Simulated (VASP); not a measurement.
## LiAlO2 under changes of volume

One of the cells (8.108 Å³/atom); the others are scaled copies at fixed shape and fractional positions:

```
Al O Li
1.0
     1.40587    0.81168    4.73683
    -1.40587    0.81168    4.73683
     0.00000   -1.62335    4.73683
Al O Li
1 2 1
Direct
  0.50000 0.50000 0.50000
  0.76139 0.76139 0.76139
  0.23861 0.23861 0.23861
  0.00000 0.00000 0.00000
```

The cell comes from a database or a generator and needn't be the stable form of this composition.

- Program: VASP 6.6.1
- Functional: PBE
- Potentials or basis: VASP PAW PBE potentials, release 64 (Al, O, Li_sv)
- Cutoff: 520 eV
- k mesh: 11 × 11 × 11
- Occupations: fermi-dirac, width 0.05 eV
- Spin: no spin polarisation

```tsv
volume (Å³/atom)	energy over the lowest point (meV/atom)	gap on the mesh (eV)	largest force (eV/Å)
7.472	49.23	7.39	0.952
7.631	30.22	7.12	0.723
7.790	16.26	6.85	0.511
8.108	?	?	?
8.267	0.00	6.13	0.038
8.426	1.85	5.91	0.195
```

Task: What does the run at 8.108 Å³/atom give?

Result: Energy over the lowest point 1.54 meV/atom; gap on the mesh 6.36 eV; largest force 0.131 eV/Å.

Worked out: A Birch-Murnaghan fit of order 3 (a polynomial in V^(-2/3)) to the other rows has its minimum at 8.26 Å³/atom with B0 = V·E''(V) = 179 GPa and B' = 4.1 at fixed shape and positions, which overstates the stiffness. It gives 1.55 meV/atom at 8.108 Å³/atom, against the run's 1.54. A straight line through the other rows of the gap, of slope -12.3 eV per unit of ln V, gives 6.37 eV, against the run's 6.36.

Energies are extrapolated to zero smearing.

Caveats: the cutoff is under 1.25 times the usual one of these potentials, so pressure, stress and relaxed cells hold a basis-set (Pulay) error; an odd mesh through Γ misses points on the zone boundary, where band edges often lie.

Time and hardware: 6 timed runs behind this (PBE equation of state; inputs of 4 atoms) took 1.7 to 2.7 min of wall time each (median 2.4 min), on one MPI rank of Intel Xeon Platinum 8488C (Sapphire Rapids). Launch command: `mpirun -np 1 vasp_std > vasp.out`. The hosts were shared with other jobs.
